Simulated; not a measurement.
Ba₂CaTeO₆, a database entry at a rescaled volume

```yaml
crystal:
  lattice:
    - [0.00000, 4.18301, 4.18301]
    - [4.18301, 0.00000, 4.18301]
    - [4.18301, 4.18301, 0.00000]
  atoms:
    - { symbol: Ba, position: [0.25000, 0.25000, 0.25000] }
    - { symbol: Ba, position: [0.75000, 0.75000, 0.75000] }
    - { symbol: Ca, position: [0.00000, 0.00000, 0.00000] }
    - { symbol: Te, position: [0.50000, 0.50000, 0.50000] }
    - { symbol: O, position: [0.73100, 0.26900, 0.26900] }
    - { symbol: O, position: [0.26900, 0.73100, 0.26900] }
    - { symbol: O, position: [0.26900, 0.73100, 0.73100] }
    - { symbol: O, position: [0.73100, 0.26900, 0.73100] }
    - { symbol: O, position: [0.26900, 0.26900, 0.73100] }
    - { symbol: O, position: [0.73100, 0.73100, 0.26900] }
```

Method: r2SCAN, no spin polarisation; PAW, plane waves to 500 eV, 5×5×5 Γ-centred mesh, fermi-dirac occupations (width 0.1116 eV), atoms fixed.

Band edges: Within 0.7 eV of the edges, the states project mainly on O p (97 %) below the gap and on O p (45 %) and Te s (34 %) above it.
Forces: The largest is on O5 (and as large on other atoms): 0.28 eV/Å, components (0.28, 0.00, 0.00). It makes 0° with the line to a nearest neighbour, Te4 at 1.93 Å, pointing towards it.
Formation energy: -2.63 eV an atom against the elements' usual phases (free molecules for gases, crystals otherwise, with no correction for O₂ or N₂), so it is bound against them; other compounds may still compete. Relaxing would lower it.
Electronic structure: The gap is 4.20 eV, direct at the points sampled. A semilocal functional usually gives too small a gap.
Charges: Bader charges in e: Ba +1.60, Ca +1.58, Te +3.41, O -1.36. In the mean Te gives up most and O takes most.

Origin: a database entry at a rescaled volume. Caveats: no spin-orbit coupling, which can shift this gap by tenths of an eV.

Time and hardware: the run behind this (10 atoms in its input) needed 75 s on one thread (processor not recorded). The program was a development build.
